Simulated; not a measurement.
## NMR crystallography of AlH3: given against relaxed positions

Start: a computed structure from the Materials Project (it need not be an observed phase).

```cif
data_AlH3
_symmetry_space_group_name_H-M 'Cmcm'
_symmetry_Int_Tables_number 63
_cell_length_a 6.4679
_cell_length_b 11.0329
_cell_length_c 6.5396
_cell_angle_alpha 90.000
_cell_angle_beta 90.000
_cell_angle_gamma 90.000
loop_
_atom_site_label
_atom_site_type_symbol
_atom_site_symmetry_multiplicity
_atom_site_Wyckoff_symbol
_atom_site_fract_x
_atom_site_fract_y
_atom_site_fract_z
Al1 Al 8 d 0.2500 0.7500 0.0000
Al3 Al 4 b 0.5000 0.0000 0.0000
H7 H 16 h 0.3092 0.1023 0.0504
H9 H 8 f 0.5000 0.7144 0.0563
H10 H 4 c 0.5000 0.9561 0.2500
H11 H 8 g 0.2929 0.2863 0.2500
```

One atom of each set is listed; the run and its k-mesh use a cell of 24 atoms with edges of 6.39, 6.39, 6.54 Å.

Method: Kohn–Sham DFT, PBE, plane waves and PAW, scalar-relativistic, 420 eV cutoff, Γ-centred 5×5×5 k-points, Fermi–Dirac smearing 0.02 eV.

The largest force at the start is 0.087 eV/Å. Relaxing the ions at fixed cell moves them by 0.040 Å at most (atom 10, H) and 0.029 Å rms. End positions:

Al1 (0.2500, 0.7500, 0.0000)
Al3 (0.5000, 0.0000, 0.0000)
H7 (0.3071, 0.1015, 0.0546)
H9 (0.5000, 0.7132, 0.0601)
H10 (0.5000, 0.9525, 0.2500)
H11 (0.2969, 0.2887, 0.2500)

```csv
site,moved (Å),first shell before,first shell after,V_zz before (10²¹ V/m²),η before
Al1,0.000,6 H at 1.70–1.71 Å,6 H at 1.71–1.72 Å,-0.035,0.90
Al3,0.000,6 H at 1.70–1.71 Å,6 H at 1.71–1.72 Å,0.13,0.14
H7,0.033,"2 Al at 1.70–1.71 Å, angle 139°","2 Al at 1.71–1.72 Å, angle 137°",1.30,0.17
H9,0.028,"2 Al at 1.70 Å, angle 143°","2 Al at 1.71 Å, angle 141°",1.35,0.14
H10,0.040,"2 Al at 1.71 Å, angle 147°","2 Al at 1.72 Å, angle 144°",1.39,0.12
H11,0.037,"2 Al at 1.71 Å, angle 147°","2 Al at 1.72 Å, angle 144°",1.39,0.11
```

(1) What are V_zz and η after the relaxation?

Results:

(1) 

```
site  V_zz after  η after  change of V_zz
 Al1      -0.078     0.39               –
 Al3        0.19     0.71           +0.06
  H7        1.24     0.19           -0.06
  H9        1.30     0.15           -0.05
 H10        1.31     0.13           -0.08
 H11        1.31     0.12           -0.08
```

The largest change of V_zz along a kept axis is on H10, from 1.39 to 1.31. In per cent, |V_zz| changes by -6 to -4 on H (all sites that start above 0.5). Where |V_zz| stays above 0.1 and the axes keep their order, η moves most on Al3, from 0.14 to 0.71. On Al1 the largest principal value lies along another axis in the second run, so the two V_zz can't be compared directly.

Of two timed runs behind this (inputs of 24 atoms), the shorter needed 21 s of wall time and the longer 43 s, on one thread of Arm Neoverse V1. Launch command: `dft run input.yaml --threads 1 --pin off --max-ram 2560MiB --backend cpu --events-out ev --progress --plain --runs-dir out`. The hosts were shared, and the program was a development build.
